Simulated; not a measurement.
Here is a calculation.

The input input.yaml:

```yaml
crystal:
  lattice:
    - [3.861, 0.0, 0.0]
    - [-1.9305, 3.343724084, 0.0]
    - [0.0, 0.0, 5.297]
  atoms:
    - { symbol: Te, position: [0.6666666667, 0.3333333333, 0.75] }
    - { symbol: Te, position: [0.3333333333, 0.6666666667, 0.25] }
    - { symbol: Ni, position: [0.0, 0.0, 0.0], spin: 1.0 }
hamiltonian:
  xc: pbe
  pseudopotentials: { kind: paw }
magnetization:
  spin_polarized: true
kpoints:
  mp_grid: { grid: [8, 8, 5] }
scf:
  occupations: { method: gaussian, width: 0.017 }
output:
  forces: true
  stress: true
  eigenvalues: true
```

Potentials or basis: built-in PAW.

Run with:

```console
$ dft run input.yaml --threads 2 --pin off --max-ram 5632MiB --backend cpu --events-out ev --progress --plain --runs-dir out
```

Problem. Estimate the net moment.

Solution. 0.10 μB per cell.

Problem. Predict the absolute moment.

Solution. 0.10 μB per cell.

Problem. Estimate the largest force.

Solution. 0.009 eV/Å.

Problem. What does it give for the band gap on the k mesh?

Solution. None (metal or under the smearing width).

Forces on the atoms (eV/Å):
```
Te   0.000  0.000  0.009
Te   0.000  0.000 -0.009
Ni   0.000  0.000  0.000
```

Caveat: the starting moments weren't kept. Spin-orbit coupling is left out, which matters for the levels of Te.

Run time: the PBE single point behind this (3 atoms in its input) took 4.4 s of wall time on 2 threads of Intel Xeon Platinum 8488C (Sapphire Rapids), with a peak memory of 0.48 GiB. The host was shared, so the time is rough. The program was a development build.
